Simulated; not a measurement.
Runs of the program on SnSeS. It takes space group P3m1 (No. 156, trigonal). The conventional cell has a = 3.760 Å, b = 3.760 Å, c = 6.364 Å, α = 90.00°, β = 90.00°, γ = 120.00°. Sn (site symmetry 3m) has 3 S at 2.61 Å and 3 Se at 2.69 Å as nearest neighbours. Se (site symmetry 3m) has 3 Sn at 2.69 Å as nearest neighbours. Around S (site symmetry 3m) lie 3 Sn at 2.61 Å. The cell comes from a database or a generator and needn't be the stable form of this composition.

| task | level | cutoff (eV) | gap on the mesh (eV) | pressure (GPa) | V0 of scaled cells (Å³/atom) | B0 (GPa) | largest force (eV/Å) |
| --- | --- | --- | --- | --- | --- | --- | --- |
| equation of state | r2SCAN | - | - | - | 25.95 | 70 | - |
| equation of state | PBEsol | - | - | - | 25.70 | 68 | - |
| band structure | PBEsol | 236 | (b) | -0.7 | - | - | 0.05 |
| band structure | r2SCAN | 236 | 1.29 | -0.1 | - | - | (a) |
| equation of state | LDA | - | - | - | 25.10 | 73 | - |

Alike in all rows: potentials or basis all-electron LAPW, scalar-relativistic; no spin polarisation; cell as given; k mesh 8 × 8 × 4; smearing fermi-dirac 0.05 eV; basis error allowed 0.002 eV/atom.

Q: Fill in the values left out.

A: (a) 0.02; (b) 0.93.

Caveats: the cell was scaled at fixed shape and fractional positions, which overstates the stiffness of a crystal with free parameters, most of all of layers and chains (some runs); this functional lacks dispersion, which binds the layers, so the pressure and a relaxed spacing across them are unreliable (some runs); spin-orbit coupling is left out, which moves the levels of the heavy elements (some runs).

A k mesh can miss the band edges, and the runs leave out spin-orbit coupling on Se, Sn.

Not every run made on this cell is shown here.

Wall-clock times with 3 atoms in the input: PBEsol band structure, 25 s; r2SCAN band structure, 30 s; LDA equation of state, 2 min; PBEsol equation of state, 2.1 min; r2SCAN equation of state, 2.6 min. They ran on 2 threads of Arm Neoverse V1 or Arm Neoverse V2. The times give a sense of scale, and aren't a controlled comparison. The hosts were shared with other jobs. The program was a development build.
